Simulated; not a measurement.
**Cr2O3: checking an input**

System: Cr2O3, an experimental structure (space group R-3c); the cell holds 10 atoms. Sizeable forces remain on the atoms, so the positions aren't those of the computed minimum. The computed pressure is over 10 GPa in size, so the cell is far from the computed equilibrium volume. Source: COD entry 9015653, which need not be the ambient phase.

Level of theory: DFT, PBE+U, PAW, plane waves, scalar-relativistic.

```yaml
crystal:
  lattice:
    - [2.40760097, 1.39002907, 4.414]
    - [-2.40760097, 1.39002907, 4.414]
    - [0.0, -2.78005814, 4.414]
  atoms:
    - { symbol: Cr, position: [0.8469, 0.8469, 0.8469], spin: 3.0 }
    - { symbol: Cr, position: [0.6531, 0.6531, 0.6531], spin: 3.0 }
    - { symbol: Cr, position: [0.1531, 0.1531, 0.1531], spin: 3.0 }
    - { symbol: Cr, position: [0.3469, 0.3469, 0.3469], spin: 3.0 }
    - { symbol: O, position: [0.0606, 0.4394, 0.75] }
    - { symbol: O, position: [0.75, 0.0606, 0.4394] }
    - { symbol: O, position: [0.4394, 0.75, 0.0606] }
    - { symbol: O, position: [0.9394, 0.5606, 0.25] }
    - { symbol: O, position: [0.25, 0.9394, 0.5606] }
    - { symbol: O, position: [0.5606, 0.25, 0.9394] }
magnetization:
  spin_polarized: true
hamiltonian:
  xc: pbe
  pseudopotentials: { kind: paw }
  hubbard: { sites: [{ species: Cr, l: d, u_eff: 3.7 }] }
basis:
  ecutwfc: 420
kpoints:
  mp_grid: { grid: [4, 4, 4] }
scf:
  occupations: { method: fermi_dirac, width: 0.05 }
  lower_state_search: "off"
  n_extra_bands: 1
  max_iter: 70
output:
  forces: true
  stress: true
```

A semilocal functional without U tends to delocalise d and f electrons, and can give a metal where the real compound is an insulator. Gaps of semilocal functionals run low against measured ones. Only one magnetic start was run, with no search, so the state need not be the lowest.

The run was started with:
```sh
dft run input.yaml --threads 2 --pin off --max-ram 5120MiB --backend cpu --events-out ev --progress --plain --runs-dir out
```

Machine: 2 threads of Arm Neoverse V1 (shared host).

Does the program run this input?

No, it refuses it: inconsistent input (scf.n_extra_bands): n_bands = 47 cannot host the net starting moment |Σ_I m_I| = 12.0000 μB: with N_el = 92 the majority spin channel must hold (N_el + |M|)/2 = 52.0000 electrons at no more than one per band — at least 52 bands (47 bands cap the reachable moment at 2·n_bands − N_el = 2.0000 μB) [...]

What has to change?

The setting at fault is “1 band beyond the filled ones”: with Fermi–Dirac smearing of 0.05 eV and the automatic number of bands the same cell converges in 10 iterations, ferromagnetic, site moments Cr1 2.40, Cr2 2.40, Cr3 2.40, Cr4 2.40 μB, total 12.00 μB per cell, a gap of 2.57 eV on the k-mesh. Changes that cure it: 12 bands beyond the filled ones (11 iterations).
